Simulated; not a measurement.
## Field gradients of TlF3 from run to run

Cell of run 1: an entry of the Crystallography Open Database (COD).

```cif
data_TlF3
_symmetry_space_group_name_H-M 'Pnma'
_symmetry_Int_Tables_number 62
_cell_length_a 5.8250
_cell_length_b 7.0240
_cell_length_c 4.8510
_cell_angle_alpha 90.000
_cell_angle_beta 90.000
_cell_angle_gamma 90.000
loop_
_atom_site_label
_atom_site_type_symbol
_atom_site_symmetry_multiplicity
_atom_site_Wyckoff_symbol
_atom_site_fract_x
_atom_site_fract_y
_atom_site_fract_z
Tl Tl 4 c 0.3694 0.2500 0.0399
F5 F 4 c 0.5380 0.2500 0.6240
F9 F 8 d 0.1690 0.0740 0.3370
```

One atom of each set is listed.

Relaxed positions (PBE, cell held):

Tl (0.3719, 0.2500, 0.0372)
F5 (0.5277, 0.2500, 0.6224)
F9 (0.1673, 0.0660, 0.3430)

All runs are DFT with the program (plane waves and PAW, scalar-relativistic unless spin–orbit coupling is named, Γ-centred meshes, Fermi–Dirac smearing where given) in this cell.

Run 1: PBE, atoms as given; 420 eV, 4×3×4 k-points, smearing 0.02 eV.
Run 2: PBE, atoms relaxed; 420 eV, 4×3×4 k-points, smearing 0.02 eV.
Run 3: r2SCAN, at the relaxed atoms; 500 eV, 4×3×4 k-points, smearing 0.02 eV.

```tsv
run	Tl V_zz (η)	F5 V_zz (η)	F9 V_zz (η)
1	-18.99 (0.28)	14.85 (0.54)	-11.17 (0.38)
2	?	?	?
3	-13.98 (0.09)	13.98 (0.63)	-11.13 (0.11)
```

V_zz in 10²¹ V/m².

Task: Estimate the row of run 2.

Result: Tl: -14.17 (0.08); F5: 14.42 (0.62); F9: -11.57 (0.11). It lies nearest to run 3, from whose tensors on these sites it differs by 0.44 at most (largest principal value of the difference, on F5). Taken one at a time, the positions of the atoms (as given or relaxed) move the tensors on these sites by up to 4.94 (largest principal value of the change, on Tl), the functional (r2SCAN with its higher cutoff) by 0.44 (F5).

Leaving out spin–orbit coupling shifts gradients on Tl by a few per cent, and by more where contributions nearly cancel. In run 1 the atoms aren't at the calculated equilibrium (largest force 0.83 eV/Å). The cell isn't the equilibrium one in runs 1, 2 (calculated pressure 9, 7 GPa), and the entry's cell may itself be off.

Cost: 3 timed runs behind this (inputs of 16 atoms) took 10 to 32 s of wall time each, on one thread of AMD EPYC 9R45 (Zen 5). Launch command: `dft run input.yaml --threads 1 --pin off --max-ram 2560MiB --backend cpu --events-out ev --progress --plain --runs-dir out`. The hosts were shared, so the times are rough. The program was a development build.
